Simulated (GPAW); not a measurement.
Runs of GPAW 26.7.0 on TiRh. It takes space group Pm-3m (No. 221, cubic). Conventional cell: a = 3.115 Å, b = 3.115 Å, c = 3.115 Å, α = 90.00°, β = 90.00°, γ = 90.00°. Rh (site symmetry m-3m) has 8 Ti at 2.70 Å as nearest neighbours. Ti (site symmetry m-3m) is surrounded by 8 Rh at 2.70 Å. The cell comes from a database or a generator and needn't be the stable form of this composition.

```tsv
task	level	potentials or basis	cell	k mesh	cutoff (eV)	maxiter	band path	band points	optimizer	fmax	gap on the mesh (eV)	pressure (GPa)	relaxed volume (Å³/atom)
band structure	PBEsol	PAW data sets generated in the run's folder for this functional, pw	as given	9 × 9 × 9	600	150	GXMGRX,MR	100	-	-	-	-7.2	-
relaxation of cell and atoms	PBEsol+D4	PAW data sets generated in the run's folder for this functional, pw	relaxed	9 × 9 × 9	600	150	-	-	BFGS	0.02 eV/Å	none	0.0	14.35
relaxation of cell and atoms	PBEsol	PAW data sets generated in the run's folder for this functional, pw	relaxed	9 × 9 × 9	600	150	-	-	BFGS	0.02 eV/Å	none	0.0	14.56
relaxation of cell and atoms	PBEsol+D3(BJ)+ATM	PAW data sets generated in the run's folder for this functional, pw	relaxed	9 × 9 × 9	600	150	-	-	BFGS	0.02 eV/Å	none	0.0	(b)
relaxation of cell and atoms	PBEsol+D3(BJ)	PAW data sets generated in the run's folder for this functional, pw	relaxed	9 × 9 × 9	600	150	-	-	BFGS	0.02 eV/Å	none	0.0	(a)
band structure	LDA	the program's PAW data sets (release 1.2.1) made for this functional, pw	as given	9 × 9 × 9	600	150	GXMGRX,MR	100	-	-	-	-12.4	-
relaxation of cell and atoms	PBEsol+D3	PAW data sets generated in the run's folder for this functional, pw	relaxed	9 × 9 × 9	600	150	-	-	BFGS	0.02 eV/Å	none	0.0	14.14
single point	r2SCAN	GPAW PAW data sets (gpaw-data 1.2.1), pw	as given	7 × 7 × 7	500	120	-	-	-	-	none	-3.3	-
phonons	LDA	PAW data sets generated in the run's folder for this functional, pw	relaxed	9 × 9 × 9	510	150	-	-	-	-	none	0.0	-
```

Alike in all rows: no spin polarisation; smearing fermi-dirac 0.05 eV.

Problem. Estimate the missing entries.

Solution. (a) 14.07; (b) 14.20.

Caveats: the real-space grid changes only in steps as the cell moves (some runs); pairwise dispersion overbinds metals, which lowers pressure and volume (some runs); the cutoff is short for stress and forces, so pressures can be off by a GPa or more (some runs); the PAW data sets were made with another functional, which shifts forces and pressure a little (some runs).

A k mesh can miss the band edges, and the runs leave out spin-orbit coupling on Rh.

A gap of «none» marks a metal or a gap under the smearing width.

Not every run made on this cell is shown here.

Run times: 9 timed runs behind this took 45 s to 3.3 min of wall time each (median 58 s), on one thread of various Arm Neoverse and Intel Xeon processors. Of these: LDA band structure (2 atoms), 45 s; PBEsol band structure (2 atoms), 47 s; PBEsol+D4 cell relaxation (2 atoms), 57 s; PBEsol cell relaxation (2 atoms), 58 s; PBEsol+D3 cell relaxation (2 atoms), 63 s; LDA phonon run, 3.3 min. Each time covers all that its run computed. The hosts were shared with other jobs, which can slow a run.
